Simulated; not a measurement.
## NaCoO₂ (R3m) under strain

NaCoO₂ (R3m) from a database structure, relaxed with r2SCAN in a plane-wave code. It is trigonal, R3m (No. 160); a = 2.865 Å, c = 15.867 Å in the conventional setting, 9.40 Å³ an atom. Na is surrounded by 6 O at 2.30–2.37 Å; Co is surrounded by 6 O at 1.93 Å; O is surrounded by 3 Co at 1.93 Å and 3 Na at 2.37 Å; O is surrounded by 3 Co at 1.93 Å and 3 Na at 2.30 Å.

The axes x, y and z are those of this cell:
```
Na Co O
1.0
     1.43255    0.82708    5.28904
    -1.43255    0.82708    5.28904
     0.00000   -1.65416    5.28904
Na Co O
1 1 2
Direct
  0.16925 0.16925 0.16925
  0.99932 0.99932 0.99932
  0.39559 0.39559 0.39559
  0.60348 0.60348 0.60348
```

Unstrained: PBE gives an indirect gap of 0.966 eV, from k = (0.323, -1/2, -1/2) to k = (0.161, 0.422, 0.422); the least direct gap is 1.018 eV at k = (0.161, 0.422, 0.422). The r2SCAN gap is indirect, 1.768 eV (k = (0.323, -1/2, -1/2) to k = (0.161, 0.422, 0.422)), below the direct gap of 1.849 eV at k = (0.161, 0.422, 0.422). HSE06 gives an indirect gap of 4.080 eV, from k = (0.323, -1/2, -1/2) to k = (0.161, 0.422, 0.422); the least direct gap is 4.218 eV at k = (1/4, -1/2, -1/2). Meshes: PBE 10×10×10, r2SCAN 10×10×10, HSE06 8×8×8. Strains are changes of length per length, and xy shears are angles. After each strain the atoms were relaxed again with r2SCAN within the symmetry that the strain leaves, so tilts or polar shifts that break it weren't tested; points keep the names that they have in the unstrained zone. No spin polarisation and no zero-point or thermal motion.

Changes of the least gap in eV (an overlap counts as a negative gap):
```tsv
strain	volume change (%)	space group	PBE	r2SCAN	HSE06	energy rise, r2SCAN (meV/atom)
isotropic +5.42 % on every length	+17.2	R3m	-0.276	-0.292	-0.349	102.0
uniaxial -4.62 % along x	-4.6	Cm	+0.017	–	–	–
isotropic +0.76 % on every length	+2.3	R3m	-0.041	-0.043	-0.051	2.3
xy shear, engineering strain (angle) +0.54 %	0.0	P1	-0.008	-0.008	-0.007	0.1
```

Isotropic +5.42 % on every length. HSE06: the gap goes from 4.080 to 3.731 eV (-0.349 eV); the edges go from (0.323, -1/2, -1/2) → (0.161, 0.422, 0.422) to (0.365, -0.490, -0.490) → (-0.414, -0.414, -0.138). Stress change with r2SCAN, compression positive: xx -19.23, yy -19.23, zz -14.27 GPa.

Uniaxial -4.62 % along x, other directions held. PBE: the gap goes from 0.966 to 0.983 eV (+0.017 eV); the edges go from (0.323, -1/2, -1/2) → (0.161, 0.422, 0.422) to (0.271, -0.474, 0.458) → (0.432, 0.432, 0.177). Stress change with PBE, compression positive: xx +16.52, yy +5.90, zz +4.27, yz -0.49 GPa.

Isotropic +0.76 % on every length. HSE06: the gap goes from 4.080 to 4.029 eV (-0.051 eV); the edges go from (0.323, -1/2, -1/2) → (0.161, 0.422, 0.422) to (1/3, -0.495, -0.495) → (0.161, 0.422, 0.422). Stress change with r2SCAN, compression positive: xx -3.64, yy -3.64, zz -2.91 GPa.

Xy shear, engineering strain (angle) +0.54 %. HSE06: the gap goes from 4.080 to 4.073 eV (-0.007 eV); the edges go from (0.323, -1/2, -1/2) → (0.161, 0.422, 0.422) to (0.495, 0.318, -1/2) → (0.161, 0.422, 0.422). Stress change with r2SCAN, compression positive: xx 0.00, yy 0.00, zz 0.00, xy -0.66, xz +0.02 GPa.

Where an edge lies off the special points, it is a point of the mesh or the k point where a search put PBE's edge or least direct gap, reused for the other functionals, whose own edges may lie a little apart.

Coordinates of k points refer to the reciprocal vectors of the primitive cell of the runs.

Wall-clock times with 4 atoms in the input: PBE single point (5 runs), 3.8 to 15 s each; r2SCAN single point (4 runs), 8.7 to 30 s each; HSE06 single point (4 runs), 2.8 to 5.6 min each. They ran on 4 threads of Arm Neoverse V1. Launch command: `dft run input.yaml --threads 4 --pin off --max-ram 4608MiB --backend cpu --events-out ev --progress --plain --runs-dir out`. The times give a sense of scale, and aren't a controlled comparison. The hosts were shared, so the times are rough. The program was a development build.
